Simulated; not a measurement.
This script for a breakdown of dispersion, smearing and cutoff terms of Mn3GeC, space group Pm-3m with the Python package of the program (0.2.0) holds a mistake.

`terms.py`:
```python
'''Taking single terms out of the free energy of Mn3GeC.'''

from dataclasses import dataclass

import dft as az


@dataclass(frozen=True)
class RunConfig:
    k_density: float = 3.1
    smearing: str = 'Marzari-Vanderbilt'
    smearing_width: float = 0.1
    extra_bands: int = -2


settings = RunConfig()

structure = (
    az.Lattice.cubic(3.793362)
    .space_group(221)
    .atom('Mn', (0.5, 0.0, 0.5))
    .atom('Ge', (0.0, 0.0, 0.0))
    .atom('C', (0.5, 0.5, 0.5))
    .moments(Mn=4)
)

calculation = (
    structure.calculation()
    .spin('collinear')
    .kpoints(density=settings.k_density)
    .occupations(settings.smearing, width=settings.smearing_width)
    .scf(extra_bands=settings.extra_bands)
)
with_term = calculation.functional('pbesol', dispersion='d3bj').basis(340).cutoff_correction(490).run(threads=1, pin='off').report
without = calculation.functional('pbesol').basis(340).run(threads=1, pin='off').report
finer = calculation.functional('pbesol').basis(490).run(threads=1, pin='off').report
removed = az.free_energy_without(with_term, az.EnergyTerm.DISPERSION)
print(f'dispersion term            {with_term["components"]["e_disp"]:.5f} eV')
print(f'F less dispersion          {removed:.5f} eV, run without it {without["free_energy_ev"]:.5f} eV')
print(f'F less smearing term       {az.free_energy_without(without, az.EnergyTerm.SMEARING):.5f} eV')
print(f'estimated gain to 490 eV   {with_term["cutoff_correction"]["energy_ev"]:.5f} eV, found {finer["free_energy_ev"] - without["free_energy_ev"]:.5f} eV')
```

```console
$ python terms.py
Traceback (most recent call last):
  File "terms.py", line 34, in <module>
    with_term = calculation.functional('pbesol', dispersion='d3bj').basis(340).cutoff_correction(490).run(threads=1, pin='off').report
                ~~~~~~~~~~~~~~~~~~~~~~~~~~~~~~~~~~~~~~~~~~~~~~~~~~~~~~~~~~~~~~~~~~~~~~~~~~~~~~~~~~~~~~~~~^^^^^^^^^^^^^^^^^^^^^^
  ...
dft.RefusalError: YAML parse error: error: line 23 column 18: invalid u64
  --> <input>:23:18
   |
21 |     Mn: 4.0
22 | scf:
23 |   n_extra_bands: -2
   |                  ^ invalid u64
24 |   occupations:
25 |     method: cold
   |
$ echo $?
1
```
(Library frames cut from the traceback.)

Why does it end like this?

The fault: a negative count of extra bands. Mended:

```diff
--- before
+++ after
@@ -12,3 +12,2 @@
     smearing_width: float = 0.1
-    extra_bands: int = -2
 
@@ -31,3 +30,2 @@
     .occupations(settings.smearing, width=settings.smearing_width)
-    .scf(extra_bands=settings.extra_bands)
 )
```

With that change:

```console
$ python terms.py
DeckWarning: basis.ecutwfc = 340 eV is below the records' recommended 420 eV, and the density's cutoff is lower with it unless basis.ecutrho_ratio is high enough to keep the records' density cutoff: compare with a run at a higher cutoff
dispersion term            -1.56364 eV
F less dispersion          -16106.94545 eV, run without it -16106.94545 eV
F less smearing term       -16106.94237 eV
estimated gain to 490 eV   -0.14736 eV, found -0.14448 eV
```
(Warnings from the package without file and line.)

What to keep in mind:
- Absolute energies stand on the zero of these potentials, so only differences at equal settings mean something. A total without «per atom» is that of the cell as typed.
- The cutoff lies under the one recommended for these potentials in some of the runs.
- The magnetic order follows from the starting moments and needn't be the lowest.
- Dispersion corrections can be off by several per cent in the lattices of metals, and by several GPa in the pressure at a fixed cell.
- For a metal this k-point mesh is coarse: on a finer one energies can move by several to tens of meV an atom and pressures by half a GPa or more, differences at one mesh by less.
- The structure comes from a database of computed cells and needn't be a stable or known phase.
- Run time: 37 s on 1 thread of Arm Neoverse V1 (shared host), peak memory 0.52 GiB.

(Lines on the test bed's own set-up are left out of the output.)
